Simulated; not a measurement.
Structure: a 16-atom cell of CsAsO4H2 (Fdd2) from a materials database, at its r2SCAN minimum. The symmetry is Fdd2 (No. 43, orthorhombic); a = 11.185 Å, b = 11.612 Å, c = 7.882 Å in the conventional setting, 16.00 Å³ an atom. Cs has 8 O at 3.07–3.32 Å; H has 2 O at 1.03–1.52 Å; As has 4 O at 1.66–1.74 Å; O has 1 H at 1.03 Å and 1 As at 1.74 Å and 2 Cs at 3.16–3.32 Å; O has 1 H at 1.52 Å and 1 As at 1.66 Å and 2 Cs at 3.07–3.23 Å.

```
Cs H As O
1.0
     0.00000    5.80595    3.94115
     5.59233    0.00000    3.94115
     5.59233    5.80595    0.00000
Cs H As O
2 4 2 8
Direct
  0.98855 0.98855 0.51145
  0.73855 0.73855 0.26145
  0.23491 0.51020 0.34684
  0.90316 0.34195 0.01509
  0.34195 0.90316 0.73980
  0.51020 0.23491 0.90805
  0.50804 0.50804 0.99196
  0.25804 0.25804 0.74196
  0.51824 0.22681 0.03484
  0.71103 0.52752 0.02628
  0.22372 0.51482 0.53897
  0.21516 0.02989 0.73176
  0.02989 0.21516 0.02319
  0.51482 0.22372 0.72248
  0.52752 0.71103 0.73518
  0.22681 0.51824 0.22011
```

4 runs of the program on this cell differ in the functional (and in the settings that go with it). Levels are in eV from each run's valence top; v1 is the last filled band, c1 the first empty one.

Run A, mean stress -0.2 GPa (compression positive):
```tsv
point	v4	v3	v2	v1	c1	c2
Γ	-0.35	-0.28	-0.27	0.00	6.06	8.53
T	-0.37	-0.37	-0.05	-0.05	7.77	7.77
Z	-0.42	-0.42	-0.16	-0.16	7.77	7.77
```

Run B, mean stress 0.0 GPa (compression positive):
```tsv
point	v4	v3	v2	v1	c1	c2
Γ	-0.34	-0.28	-0.28	0.00	4.87	7.16
T	-0.37	-0.37	-0.05	-0.05	6.46	6.46
Z	-0.42	-0.42	-0.16	-0.16	6.43	6.43
```

Run C, mean stress +3.4 GPa (compression positive):
```tsv
point	v4	v3	v2	v1	c1	c2
Γ	-0.34	-0.30	-0.29	0.00	4.29	6.42
T	-0.37	-0.37	-0.06	-0.06	5.80	5.80
Z	-0.41	-0.41	-0.16	-0.16	5.74	5.74
```

Run D, mean stress -0.2 GPa (compression positive):
```tsv
point	v4	v3	v2	v1	c1	c2
Γ	-0.35	-0.29	-0.27	0.00	6.82	9.31
T	-0.37	-0.37	-0.05	-0.05	8.55	8.55
Z	-0.42	-0.42	-0.16	-0.16	8.55	8.55
```

Q: Match the runs to PBE, r2SCAN, HSE06, PBE0.

A: A is HSE06, B is r2SCAN, C is PBE, D is PBE0. In order of the gap: PBE 4.29, r2SCAN 4.87, HSE06 6.06, PBE0 6.82 eV.

The values are computed, spin-unpolarised, and not measurements.

The runs are scalar-relativistic, without spin-orbit coupling.

The program warns that its thresholds are loose for a hybrid's stress.

Wall time of the runs with 16 atoms in the input: r2SCAN single point, 14 s; PBE band structure, 22 s; r2SCAN relaxation, 74 s; PBE relaxation, 1.9 min; HSE06 single point, 3.3 min; PBE0 single point, 3.6 min. They ran on one NVIDIA H100 GPU, with 2 threads of AMD EPYC 7R13 (Zen 3). Each time covers all that its run computed. The hosts were shared, so the times are rough. The program was a development build.
